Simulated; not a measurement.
**Notes on ZrGeS**

```yaml
crystal:
  lattice:
    - [3.58877, 0.00000, 0.00000]
    - [0.00000, 3.58877, 0.00000]
    - [0.00000, 0.00000, 7.95295]
  atoms:
    - { symbol: Ge, position: [0.00000, 0.00000, 0.00000] }
    - { symbol: Ge, position: [0.50000, 0.50000, 0.00000] }
    - { symbol: Zr, position: [0.00000, 0.50000, 0.27700] }
    - { symbol: Zr, position: [0.50000, 0.00000, 0.72300] }
    - { symbol: S, position: [0.00000, 0.50000, 0.62200] }
    - { symbol: S, position: [0.50000, 0.00000, 0.37800] }
```

Level: PBE, no spin polarisation; 420 eV; 9×9×5 Γ-centred mesh; fermi-dirac occupations (width 0.1 eV); the program, fixed geometry.

Problem. Which element gives electrons and which takes them?

Solution. Bader charges in e: Zr +1.69, Ge -0.53, S -1.17. In the mean Zr gives up most and S takes most.

Problem. Metal or insulator?

Solution. It is a metal, with about 0.41 states/eV a cell as the mean within 0.25 eV of the Fermi level, mostly Zr d (65 %) and Ge p (16 %).

Problem. Describe some of the short contacts.

Solution. Ge–Ge at 2.54 Å: least valence density 0.39 e/Å³ and ELF 0.56 there. Zr–S at 2.66 Å: least valence density 0.33 e/Å³ and ELF 0.23 there. Ge–Zr at 2.84 Å: least valence density 0.29 e/Å³ and ELF 0.32 there. Both are smooth PAW fields, read partly inside the augmentation spheres.

Problem. Which atom feels the largest force, and which way?

Solution. The largest is on S5 (and as large on other atoms): 0.13 eV/Å, components (0.00, 0.00, -0.13). It makes 108° with the line to a nearest neighbour, Zr4 at 2.66 Å.

Origin: a database entry at a rescaled volume.

Cost: the run behind this (6 atoms in its input) needed 75 s of wall time on one thread (processor not recorded). The program was a development build.
